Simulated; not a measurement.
Geometry optimisation: input, command and trajectory.

```yaml
crystal:
  lattice:
    - [-4.3797259441, -4.3797259441, 4.3797259441]
    - [4.3797259441, 4.3797259441, 4.3797259441]
    - [-4.3797259441, 4.3797259441, -4.3797259441]
  atoms:
    - { symbol: Hf, position: [-0.0062379506, 0.2551506738, 0.0100325629] }
    - { symbol: Si, position: [0.25, 0.25, 0.75] }
    - { symbol: Si, position: [0.0, 0.5, 0.75] }
    - { symbol: Si, position: [0.5, 0.25, 0.5] }
    - { symbol: Si, position: [0.25, 0.5, 0.5] }
    - { symbol: Si, position: [0.0, 0.75, 0.5] }
    - { symbol: Si, position: [0.75, 0.25, 0.25] }
    - { symbol: Si, position: [0.5, 0.5, 0.25] }
    - { symbol: Si, position: [0.25, 0.75, 0.25] }
    - { symbol: Si, position: [0.0, 0.0, 0.25] }
    - { symbol: Si, position: [0.75, 0.5, 0.0] }
    - { symbol: Si, position: [0.5, 0.75, 0.0] }
    - { symbol: Si, position: [0.25, 0.0, 0.0] }
    - { symbol: Si, position: [0.75, 0.75, 0.75] }
    - { symbol: Si, position: [0.5, 0.0, 0.75] }
    - { symbol: Si, position: [0.75, 0.0, 0.5] }
    - { symbol: C, position: [0.2375499744, 0.496641655, 0.225169545] }
    - { symbol: C, position: [0.5, 0.5, 0.0] }
    - { symbol: C, position: [0.25, 0.75, 0.0] }
    - { symbol: C, position: [0.75, 0.5, 0.75] }
    - { symbol: C, position: [0.5, 0.75, 0.75] }
    - { symbol: C, position: [0.25, 0.0, 0.75] }
    - { symbol: C, position: [0.0, 0.5, 0.5] }
    - { symbol: C, position: [0.75, 0.75, 0.5] }
    - { symbol: C, position: [0.5, 0.0, 0.5] }
    - { symbol: C, position: [0.25, 0.25, 0.5] }
    - { symbol: C, position: [0.0, 0.75, 0.25] }
    - { symbol: C, position: [0.75, 0.0, 0.25] }
    - { symbol: C, position: [0.5, 0.25, 0.25] }
    - { symbol: C, position: [0.0054463542, 0.0036150272, 0.006329055] }
    - { symbol: C, position: [0.7514721622, 0.2596729758, 0.0006862819] }
    - { symbol: C, position: [0.0010359834, 0.2406163798, 0.7584136103] }
  host:
    lattice:
      - [0.0, 2.189862972, 2.189862972]
      - [2.189862972, 0.0, 2.189862972]
      - [2.189862972, 2.189862972, 0.0]
    atoms:
      - { symbol: Si, position: [0.25, 0.25, 0.25] }
      - { symbol: C, position: [0.0, 0.0, 0.0] }
basis:
  ecutwfc: 420
  xc_grid: 2
kpoints:
  mp_grid: { grid: [2, 2, 2], shift: [0.5, 0.5, 0.5] }
hamiltonian:
  xc: pbe
scf:
  occupations: { method: gaussian, width: 0.01 }
output:
  forces: true
  stress: false
  eigenvalues: true
  charged_corrections:
    defect_position: [0.0, 0.25, 0.0]
    epsilon: [[10.3878, 0.0, 0.0], [0.0, 10.3878, 0.0], [0.0, 0.0, 10.3878]]
  write_density: true
  write_potential: true
  elf: true
  volumetric_format: npy
relax:
  adjacent_minimum: "off"
  f_tol: 0.025
  max_steps: 45
```

```bash
dft run input.yaml --threads 4 --pin off --max-ram 10240MiB --backend cpu --events-out ev --progress --plain --runs-dir out
```

Computed with an electronic-structure code, DFT PBE, scalar-relativistic, plane waves, PAW.

The cell holds a point defect: Hf on a Si site (d), neutral.

Of 5 frames 4 are shown, positions in Å and forces in eV/Å; the SCF threshold varies from step to step.

```xyz
32
Lattice="-4.3797 -4.3797 4.3797 4.3797 4.3797 4.3797 -4.3797 4.3797 -4.3797" Properties=species:S:1:pos:R:3:forces:R:3 pbc="T T T" step=1 free_energy_over_end_meV_per_atom=130.90
Hf    1.1009    1.1887    1.0462   -0.0053   -4.9101   -2.2882
Si   -3.2848    3.2848   -1.0949   -0.2056    0.1522   -0.1928
Si   -1.0949    5.4747   -1.0949   -0.5386   -0.2097   -0.4128
Si   -3.2848    1.0949    1.0949   -0.0426   -0.0408    0.0072
Si   -1.0949    3.2848    1.0949    0.4579   -0.2788    0.2866
Si    1.0949    5.4747    1.0949    0.0619    0.0324    0.0975
Si   -3.2848   -1.0949    3.2848    0.3625    0.2298   -0.0002
Si   -1.0949    1.0949    3.2848    0.4190   -0.1035    0.1103
Si    1.0949    3.2848    3.2848    0.5410    0.3594    0.5555
Si   -1.0949    1.0949   -1.0949   -0.2486   -0.1982   -0.1157
Si   -1.0949   -1.0949    5.4747    0.6002    0.6856    0.2524
Si    1.0949    1.0949    5.4747   -0.0501    0.0149   -0.2922
Si   -1.0949   -1.0949    1.0949   -0.0548    0.0087   -0.0861
Si   -3.2848    3.2848    3.2848   -0.4362    0.1635    0.2880
Si   -5.4747    1.0949   -1.0949    0.1998    0.3532    0.1447
Si   -5.4747   -1.0949    1.0949   -0.2760    0.1267   -0.0541
C     0.1486    2.1209    2.2294   -8.1310    6.4256    6.2612
C     0.0000    0.0000    4.3797    0.0742    0.0197    0.2527
C     2.1899    2.1899    4.3797    0.0869   -0.0592    0.2525
C    -4.3797    2.1899    2.1899    0.0895   -0.1202    0.0012
C    -2.1899    4.3797    2.1899    0.0591   -0.0696    0.1804
C    -4.3797    2.1899   -2.1899   -0.0142   -0.1874   -0.0029
C     0.0000    4.3797    0.0000   -0.0995   -0.1105   -0.0116
C    -2.1899    2.1899    4.3797    0.0697   -0.0586   -0.1683
C    -4.3797    0.0000    0.0000    0.0047    0.0241    0.0130
C    -2.1899    2.1899    0.0000    0.0769    0.0657    0.1564
C     2.1899    4.3797    2.1899   -0.0949    0.1795   -0.0598
C    -4.3797   -2.1899    2.1899    0.1498   -0.0269    0.1244
C    -2.1899    0.0000    2.1899   -0.0645    0.1222   -0.0487
C    -0.0357    0.0197    0.0120   -2.8053   -3.6652   -3.5068
C    -2.1570   -2.1509    4.4255    5.0769    4.6945   -6.2822
C    -2.2723    4.3709   -2.2633    4.7373   -3.6190    4.5384
32
Lattice="-4.3797 -4.3797 4.3797 4.3797 4.3797 4.3797 -4.3797 4.3797 -4.3797" Properties=species:S:1:pos:R:3:forces:R:3 pbc="T T T" step=2 free_energy_over_end_meV_per_atom=14.84
Hf    1.0903    1.1368    1.0548    0.2008   -1.4114   -0.3018
Si   -3.2903    3.2655   -1.0737    0.1900    0.1780   -0.2524
Si   -1.0776    5.4905   -1.0731   -0.4407   -0.5330   -0.4705
Si   -3.2836    1.0977    1.0954    0.0013    0.0192    0.0212
Si   -1.1186    3.3142    1.0819    0.5514   -0.5245    0.6745
Si    1.0949    5.4755    1.0912    0.0106   -0.0006    0.0371
Si   -3.2806   -1.0634    3.2583    0.3279   -0.1868    0.2208
Si   -1.1112    1.0845    3.3181    0.4104    0.3417   -0.3297
Si    1.0973    3.3081    3.3141    0.1208   -0.0507   -0.0018
Si   -1.1215    1.0921   -1.1193    0.0281   -0.1491    0.0543
Si   -1.0721   -1.0681    5.4726    0.1305    0.0949    0.1230
Si    1.1001    1.0948    5.4794   -0.0058    0.0249   -0.0195
Si   -1.1149   -1.1150    1.0988    0.0763    0.1197   -0.1963
Si   -3.2835    3.2592    3.2645   -0.3947    0.2549    0.2237
Si   -5.4408    1.0945   -1.1160   -0.2272    0.3639    0.2633
Si   -5.4527   -1.1183    1.0929   -0.2624    0.2128    0.2290
C    -0.0015    2.2336    2.2906   -2.7605    1.8488    1.0477
C     0.0176    0.0090    4.3875    0.0141    0.0631    0.1578
C     2.1819    2.1838    4.3872   -0.0354   -0.0768    0.1693
C    -4.3822    2.1834    2.1785    0.1593   -0.0861   -0.0313
C    -2.1921    4.3861    2.2015   -0.0527    0.0639   -0.1497
C    -4.3685    2.1913   -2.2011    0.0510   -0.1530   -0.0389
C     0.0057    4.3815    0.0000    0.0363    0.1444    0.0791
C    -2.1953    2.1903    4.3849   -0.0441   -0.1585    0.0608
C    -4.3798    0.0096    0.0139    0.1521    0.0590    0.0359
C    -2.1874    2.1836    0.0076   -0.1270   -0.0394    0.0844
C     2.1756    4.3780    2.1781   -0.0598    0.2018   -0.0766
C    -4.3672   -2.1980    2.1979    0.0825   -0.0733   -0.1371
C    -2.1824    0.0163    2.1796   -0.1503    0.0449   -0.0363
C    -0.1111   -0.0801   -0.0846   -0.3470   -0.9300   -0.8934
C    -2.0825   -2.0826    4.3183    0.8951    0.8848   -1.8826
C    -2.1533    4.2969   -2.1479    1.4686   -0.5486    1.3373
32
Lattice="-4.3797 -4.3797 4.3797 4.3797 4.3797 4.3797 -4.3797 4.3797 -4.3797" Properties=species:S:1:pos:R:3:forces:R:3 pbc="T T T" step=3 free_energy_over_end_meV_per_atom=0.34
Hf    1.0939    1.0986    1.0880    0.0655    0.0014   -0.0166
Si   -3.2707    3.2662   -1.0720   -0.0428   -0.1146    0.0871
Si   -1.0728    5.4668   -1.0730    0.1277    0.0268    0.0976
Si   -3.2823    1.0982    1.0951    0.0246   -0.0100   -0.0168
Si   -1.1168    3.3108    1.1086   -0.0858    0.0881   -0.0857
Si    1.0966    5.4773    1.0939   -0.0108   -0.0129   -0.0351
Si   -3.2677   -1.0659    3.2587   -0.1082    0.0340   -0.0456
Si   -1.1141    1.1082    3.3094   -0.0947   -0.0497    0.0484
Si    1.0837    3.3102    3.3095    0.0611    0.0497    0.0294
Si   -1.1206    1.0813   -1.1213   -0.0339    0.1521   -0.0517
Si   -1.0680   -1.0681    5.4616    0.0346    0.0331    0.0760
Si    1.0983    1.0970    5.4726    0.0071   -0.0145    0.1245
Si   -1.1156   -1.1169    1.0811   -0.0903   -0.0581    0.1048
Si   -3.2978    3.2606    3.2616    0.1425   -0.0432   -0.0962
Si   -5.4442    1.1107   -1.1190    0.0115   -0.1051   -0.0639
Si   -5.4483   -1.1166    1.1085    0.0837   -0.0848   -0.0848
C    -0.1171    2.3091    2.3063    0.1969   -0.1402   -0.0873
C     0.0210    0.0202    4.3813    0.0027    0.0109   -0.1195
C     2.1728    2.1746    4.3802    0.0211    0.0026   -0.1126
C    -4.3788    2.1728    2.1705   -0.0943    0.0233    0.0194
C    -2.2051    4.3995    2.1955   -0.0059    0.0086   -0.0082
C    -4.3580    2.1939   -2.2085    0.0027    0.0823   -0.0136
C     0.0184    4.3799    0.0174    0.0036   -0.0152   -0.0244
C    -2.2041    2.1925    4.3967   -0.0182    0.0663    0.0243
C    -4.3768    0.0197    0.0189   -0.0832    0.0071   -0.0051
C    -2.1860    2.1754    0.0191    0.0364   -0.0070   -0.0614
C     2.1702    4.3792    2.1693    0.0418   -0.0691    0.0260
C    -4.3573   -2.2071    2.1933   -0.0552    0.0214    0.0164
C    -2.1842    0.0225    2.1705    0.0597   -0.0239    0.0042
C    -0.1204   -0.1189   -0.1234    0.1625    0.1433    0.1944
C    -2.0649   -2.0661    4.2559   -0.1789   -0.1651    0.2284
C    -2.0706    4.2656   -2.0741   -0.1837    0.1624   -0.1526
32
Lattice="-4.3797 -4.3797 4.3797 4.3797 4.3797 4.3797 -4.3797 4.3797 -4.3797" Properties=species:S:1:pos:R:3:forces:R:3 pbc="T T T" step=5 free_energy_over_end_meV_per_atom=0.00
Hf    1.0971    1.0971    1.0940   -0.0005    0.0022    0.0016
Si   -3.2726    3.2621   -1.0707    0.0014   -0.0005    0.0018
Si   -1.0678    5.4670   -1.0707    0.0015   -0.0018    0.0008
Si   -3.2826    1.0973    1.0941    0.0003    0.0005    0.0011
Si   -1.1178    3.3122    1.1042   -0.0015    0.0001    0.0010
Si    1.0972    5.4770    1.0941   -0.0012   -0.0012    0.0008
Si   -3.2726   -1.0674    3.2590    0.0010    0.0002   -0.0014
Si   -1.1177    1.1072    3.3090   -0.0012    0.0017    0.0012
Si    1.0870    3.3122    3.3091   -0.0006    0.0001    0.0007
Si   -1.1179    1.0872   -1.1208   -0.0004   -0.0016   -0.0005
Si   -1.0677   -1.0675    5.4638    0.0009    0.0003   -0.0003
Si    1.0971    1.0973    5.4739   -0.0010    0.0002    0.0004
Si   -1.1178   -1.1177    1.0841   -0.0008   -0.0006   -0.0012
Si   -3.2926    3.2620    3.2590   -0.0021   -0.0010   -0.0014
Si   -5.4475    1.1073   -1.1207    0.0020    0.0015   -0.0011
Si   -5.4475   -1.1177    1.1042    0.0019    0.0002    0.0019
C    -0.1118    2.3061    2.3030    0.0045   -0.0036   -0.0030
C     0.0196    0.0197    4.3766   -0.0017   -0.0014    0.0011
C     2.1746    2.1749    4.3765    0.0012    0.0011    0.0020
C    -4.3800    2.1748    2.1717    0.0025    0.0011    0.0006
C    -2.2051    4.3994    2.1916    0.0013   -0.0010   -0.0027
C    -4.3602    2.1946   -2.2079   -0.0014   -0.0019    0.0004
C     0.0195    4.3797    0.0166   -0.0007    0.0028   -0.0012
C    -2.2050    2.1946    4.3963    0.0013   -0.0021   -0.0017
C    -4.3800    0.0197    0.0166    0.0017   -0.0017   -0.0022
C    -2.1852    2.1749    0.0166   -0.0025    0.0008   -0.0014
C     2.1747    4.3796    2.1717    0.0010    0.0027    0.0009
C    -4.3602   -2.2049    2.1916   -0.0008    0.0006   -0.0033
C    -2.1852    0.0197    2.1717   -0.0025   -0.0012    0.0015
C    -0.1119   -0.1118   -0.1148    0.0035    0.0046    0.0035
C    -2.0737   -2.0735    4.2650   -0.0036   -0.0036    0.0037
C    -2.0738    4.2681   -2.0767   -0.0034    0.0027   -0.0034
```

The run took 15 s on 4 threads of Intel(R) Xeon(R) 6975P-C (Granite Rapids) (shared host), peak memory 1.1 GiB.

Spin–orbit coupling is left out, which can shift energies with elements as heavy as these.